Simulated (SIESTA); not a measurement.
**TaCu2N2 in SIESTA: convergence with vacuum**

The system is TaCu2N2, a slab with vacuum.

```
CELL_PARAMETERS angstrom
3.13600 0.00000 0.00000
-1.56800 2.71586 0.00000
0.00000 0.00000 11.81270
ATOMIC_POSITIONS crystal
Cu 0.66667 0.33333 0.25396
N 0.66667 0.33333 0.42963
Ta 0.00000 0.00000 0.50000
N 0.33333 0.66667 0.57036
Cu 0.33333 0.66667 0.74603
```

| Quantity | Value |
| --- | --- |
| Program | SIESTA 5.4.2 |
| Task | single point |
| Functional | RPBE |
| Potentials or basis | PseudoDojo 0.4 standard (PBE files) |
| Basis | DZP (energy shift 0.003 Ry; two zetas on semicore shells) |
| Grid cutoff | 800 Ry |
| Energy shift | 0.003 Ry |
| k mesh | 8 × 8 × 1 |
| Occupations | fermi-dirac, width 0.05 eV |
| Spin | no spin polarisation |

These are the settings of the first run; the series varies vacuum, with any setting tied to it.

Hardware: 1 thread of Arm Neoverse V2, on a shared host.

```
vacuum  energy less the tightest run, at zero smearing (meV/atom)  largest force (eV/Å)  SCF cycles  CPU time (s)  peak memory (GiB)
     6                                                      -3.05                 6.580          16            79               0.42
     8                                                       0.00                 6.569          17            80               0.41
    10                                                      -0.01                 6.569          16            78               0.42
    12                                                       0.00                 6.567          17            86               0.44
    15                                                      -0.01                 6.568          16            80               0.44
    20                                                       0.00                 6.570          17            82               0.45
```

Against the tightest run, the energy stays within 1 meV/atom from 8 on; the largest force stays within 0.005 eV/Å from 8 on. The tightest run that finished is the yardstick and may itself not be fully converged.

Caveat, for the tightest run too: the potentials were made for another functional, which shifts forces and pressure; the basis of atomic orbitals isn't converged, which shifts pressures, moduli and gaps; the run has no spin polarisation. Spin-orbit coupling is left out, which matters for the levels of Ta.
